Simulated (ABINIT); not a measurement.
# Li2S (Fm-3m) in ABINIT: single point with PBE

Aim: the single point of Li2S with PBE.

Program: ABINIT 10.8.3 (patched build). These are calculated values, not measurements. Logs are shortened: lines on timing, memory, paths and dates and some standing lists are left out, and cuts for length are marked. The log counts tension as positive stress, the text compression.

### Step 1. The crystal as given

The structure is cubic, space group Fm-3m (No. 225). Conventional cell: a = 5.689 Å, b = 5.689 Å, c = 5.689 Å, α = 90.00°, β = 90.00°, γ = 90.00°. S (site symmetry m-3m) has 8 Li at 2.46 Å as nearest neighbours. Li (site symmetry -43m) is surrounded by 4 S at 2.46 Å.

### Step 2. Single point, PBE

Input file run.abi:

```
# Pseudopotentials
pp_dirpath "./"
pseudos "S.GGA_PBE-JTH.xml, Li.GGA_PBE-JTH.xml"

# Structure
acell 7.6018588769 7.6018588769 7.6018588769
rprim
     0.0000000000     0.7071067812     0.7071067812
     0.7071067812     0.0000000000     0.7071067812
     0.7071067812     0.7071067812     0.0000000000
ntypat 2
znucl 16 3
natom 3
typat 1 2 2
xred
     0.0000000000     0.0000000000     0.0000000000
     0.7500000000     0.7500000000     0.7500000000
     0.2500000000     0.2500000000     0.2500000000

# Plane-wave basis
ecut 20.0
pawecutdg 40.0

# k points
kptopt 1
ngkpt 5 5 5
nshiftk 1
shiftk 0.0 0.0 0.0

# Exchange and correlation
ixc 11

# Bands and occupations
nband 10
occopt 3
tsmear 0.05 eV

# SCF cycle
nstep 100
tolvrs 1.0e-9

# Output
iomode 3
prtwf 0
prtden 0
prteig 0
prtebands 0
```

Potentials or basis: JTH PAW PBE v2.0.

On the command line:

```
$ abinit run.abi > log 2>&1
```

run.abo:

```text
.Version 10.8.3 of ABINIT
 Symmetries : space group Fm -3 m (#225); Bravais cF (face-center cubic)
================================================================================
 Values of the parameters that define the memory need of the present run
     intxc =       0    ionmov =       0      iscf =      17    lmnmax =       9
     lnmax =       5     mgfft =      32  mpssoang =       2    mqgrid =    3001
     natom =       3  nloc_mem =       2    nspden =       1   nspinor =       1
    nsppol =       1      nsym =      48    n1xccc =       1    ntypat =       2
    occopt =       3   xclevel =       2
       mpw =        1336          nfft =       32768          nkpt =          10
 PAW method is used; the additional fine FFT grid is defined by:
   mgfftf=        45    nfftf =     91125
================================================================================
================================================================================

--------------------------------------------------------------------------------
------------- Echo of variables that govern the present computation ------------
--------------------------------------------------------------------------------
 -outvars: echo values of preprocessed input variables --------
            acell      7.6018588769E+00  7.6018588769E+00  7.6018588769E+00 Bohr
              amu      3.20660000E+01  6.94100000E+00
             ecut      2.00000000E+01 Hartree
              ixc          11
         kptrlatt        5    0    0      0    5    0      0    0    5
          kptrlen      3.80092944E+01
            natom           3
            nband          10
            ngfft          32      32      32
          ngfftdg          45      45      45
             nkpt          10
            nstep         100
             nsym          48
           ntypat           2
           occopt           3
        pawecutdg      4.00000000E+01 Hartree
         pawxcdev           0
           prtden           0
        prtebands           0
           prteig           0
            prtwf           0
            rprim      0.0000000000E+00  7.0710678120E-01  7.0710678120E-01
                       7.0710678120E-01  0.0000000000E+00  7.0710678120E-01
                       7.0710678120E-01  7.0710678120E-01  0.0000000000E+00
          spgroup         225
           tolvrs      1.00000000E-09
           tsmear      1.83746611E-03 Hartree
            typat      1  2  2
           useylm           1
           xangst      0.0000000000E+00  0.0000000000E+00  0.0000000000E+00
                       4.2667499972E+00  4.2667499972E+00  4.2667499972E+00
                       1.4222499991E+00  1.4222499991E+00  1.4222499991E+00
            xcart      0.0000000000E+00  0.0000000000E+00  0.0000000000E+00
                       8.0629889424E+00  8.0629889424E+00  8.0629889424E+00
                       2.6876629808E+00  2.6876629808E+00  2.6876629808E+00
             xred      0.0000000000E+00  0.0000000000E+00  0.0000000000E+00
                       7.5000000000E-01  7.5000000000E-01  7.5000000000E-01
                       2.5000000000E-01  2.5000000000E-01  2.5000000000E-01
[... 143 lines left out ...]
    2      0.00000000000000    -0.00000000000000    -0.00000000000000
    3     -0.00000000000000     0.00000000000000     0.00000000000000
 frms,max,avg= 3.3395125E-29 5.0092687E-29   0.000E+00  0.000E+00  0.000E+00 h/b

 cartesian forces (eV/Angstrom) at end:
    1     -0.00000000000000    -0.00000000000000    -0.00000000000000
    2      0.00000000000000    -0.00000000000000    -0.00000000000000
    3     -0.00000000000000     0.00000000000000     0.00000000000000
 frms,max,avg= 1.7172464E-27 2.5758695E-27   0.000E+00  0.000E+00  0.000E+00 e/A
 length scales=  7.601858876900  7.601858876900  7.601858876900 bohr
              =  4.022730475427  4.022730475427  4.022730475427 angstroms
 Fermi (or HOMO) energy (hartree) =   0.10829   Average Vxc (hartree)=  -0.31035
 Eigenvalues (hartree) for nkpt=  10  k points:
 kpt#   1, nband= 10, wtk=  0.00800, kpt=  0.0000  0.0000  0.0000 (reduced coord)
  -1.58031   -1.57868   -0.36422    0.04150    0.04150    0.04150    0.19859    0.26979
   0.26979    0.26979
      occupation numbers for kpt#   1
   2.00000    2.00000    2.00000    2.00000    2.00000    2.00000    0.00000    0.00000
   0.00000    0.00000
 prteigrs : prtvol=0 or 1, do not print more k-points.

--- !EnergyTerms
iteration_state     : {dtset: 1, }
comment             : Components of total free energy in Hartree
kinetic             :  7.61938676697028E+00
hartree             :  4.19289090166178E+00
xc                  : -5.00950228437257E+00
Ewald energy        : -1.51124385801815E+01
psp_core            :  5.67145658058583E-01
local_psp           : -1.16255920965980E+01
PAW spherical_terms : -6.14702898698746E+00
internal            : -2.55151386214489E+01
'-kT*entropy'       :  9.39709541061717E-16
total_energy        : -2.55151386214489E+01
total_energy_eV     : -6.94302292147994E+02
...

--- !EnergyTermsDC
iteration_state     : {dtset: 1, }
comment             : '"Double-counting" decomposition of free energy'
band_energy         : -7.06906269197700E+00
Ewald energy        : -1.51124385801815E+01
psp_core            :  5.67145658058583E-01
xc_dc               : -3.71590446569327E+00
PAW spherical_terms : -1.84870862811446E-01
internal            : -2.55151309426047E+01
'-kT*entropy'       :  9.39709541061717E-16
total_energy_dc     : -2.55151309426047E+01
total_energy_dc_eV  : -6.94302083195997E+02
...

--- !EnergyTermsWithPAWCore
iteration_state     : {dtset: 1, }
comment             : 'Components of total free energy, including PAW core contributions'
Total energy        : -4.14387793274909E+02
Total energy DC     : -4.14387785596064E+02
Total energy (eV)   : -1.12760662984233E+04
Total energy DC (eV): -1.12760660894713E+04
...

 Cartesian components of stress tensor (hartree/bohr^3)
  sigma(1 1)= -9.06807972E-07  sigma(3 2)=  0.00000000E+00
  sigma(2 2)= -9.06807972E-07  sigma(3 1)=  0.00000000E+00
  sigma(3 3)= -9.06807972E-07  sigma(2 1)=  0.00000000E+00

-Cartesian components of stress tensor (GPa)         [Pressure=  2.6679E-02 GPa]
- sigma(1 1)= -2.66792116E-02  sigma(3 2)=  0.00000000E+00
- sigma(2 2)= -2.66792116E-02  sigma(3 1)=  0.00000000E+00
- sigma(3 3)= -2.66792116E-02  sigma(2 1)=  0.00000000E+00

== END DATASET(S) ==============================================================
================================================================================

 -outvars: echo values of variables after computation  --------
            acell      7.6018588769E+00  7.6018588769E+00  7.6018588769E+00 Bohr
           etotal     -2.5515130943E+01
            fcart     -0.0000000000E+00 -0.0000000000E+00 -0.0000000000E+00
                       5.0092687260E-29 -1.3903513690E-45 -5.0092687260E-29
                      -5.0092687260E-29  1.3903513690E-45  5.0092687260E-29
            rprim      0.0000000000E+00  7.0710678120E-01  7.0710678120E-01
                       7.0710678120E-01  0.0000000000E+00  7.0710678120E-01
                       7.0710678120E-01  7.0710678120E-01  0.0000000000E+00
           strten     -9.0680797177E-07 -9.0680797177E-07 -9.0680797177E-07
                       0.0000000000E+00  0.0000000000E+00  0.0000000000E+00
           xangst      0.0000000000E+00  0.0000000000E+00  0.0000000000E+00
                       4.2667499972E+00  4.2667499972E+00  4.2667499972E+00
                       1.4222499991E+00  1.4222499991E+00  1.4222499991E+00
             xred      0.0000000000E+00  0.0000000000E+00  0.0000000000E+00
                       7.5000000000E-01  7.5000000000E-01  7.5000000000E-01
                       2.5000000000E-01  2.5000000000E-01  2.5000000000E-01
 Calculation completed.
```

It took 4.5 s on 1 thread of Intel Xeon 6975P-C (Granite Rapids), shared host; peak memory 0.11 GiB.

What came out:

```
Free energy                                           : -694.3021 eV
Pressure                                              : 0.0 GPa
Band gap on the k mesh                                : 3.67 eV, indirect (least direct gap 4.27 eV)
Valence electrons inside the program's atomic spheres : S 3.64; Li 2.08
```

Caveat: an odd mesh through Γ misses points on the zone boundary, where band edges often lie.
